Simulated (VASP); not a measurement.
## LuN: single point with PBEsol

The system is LuN.

```
CELL_PARAMETERS angstrom
0.00000 2.38300 2.38300
2.38300 0.00000 2.38300
2.38300 2.38300 0.00000
ATOMIC_POSITIONS crystal
Lu 0.00000 0.00000 0.00000
N 0.50000 0.50000 0.50000
```

```yaml
Program: VASP 6.6.1
Task: single point
Functional: PBEsol
Potentials_or_basis: VASP PAW PBE potentials, release 64 (Lu, N)
Cutoff: 520 eV
k_mesh: 10 × 10 × 10
Occupations: fermi-dirac, width 0.05 eV
Spin: no spin polarisation
```

- Pressure: -6.0 GPa
- Band gap on the k mesh: none (metal or under the smearing width)

Levels at points of the mesh, in eV from the Fermi level:
| k point | band 12 | band 13 | band 14 | band 15 | band 16 | band 17 | band 18 | band 19 |
| --- | --- | --- | --- | --- | --- | --- | --- | --- |
| (0.00, 0.00, 0.00) | -3.17 | 0.09 | 0.09 | 0.09 | 3.20 | 3.20 | 3.20 | 3.36 |
| (0.50, 0.00, 0.00) | -3.17 | -3.17 | -2.70 | -2.70 | 5.98 | 6.62 | 6.91 | 6.91 |
| (0.50, 0.50, 0.00) | -3.22 | -2.35 | -0.57 | -0.57 | -0.10 | 7.47 | 7.54 | 8.77 |

Run time: 28 s on 1 thread of Intel(R) Xeon(R) Platinum 8488C (Sapphire Rapids), on a shared host, peak memory 0.19 GiB.

Caveat: the PAW data sets were made with another functional, which shifts forces and pressure a little. The run has no spin-orbit coupling, so splittings on Lu are missing.
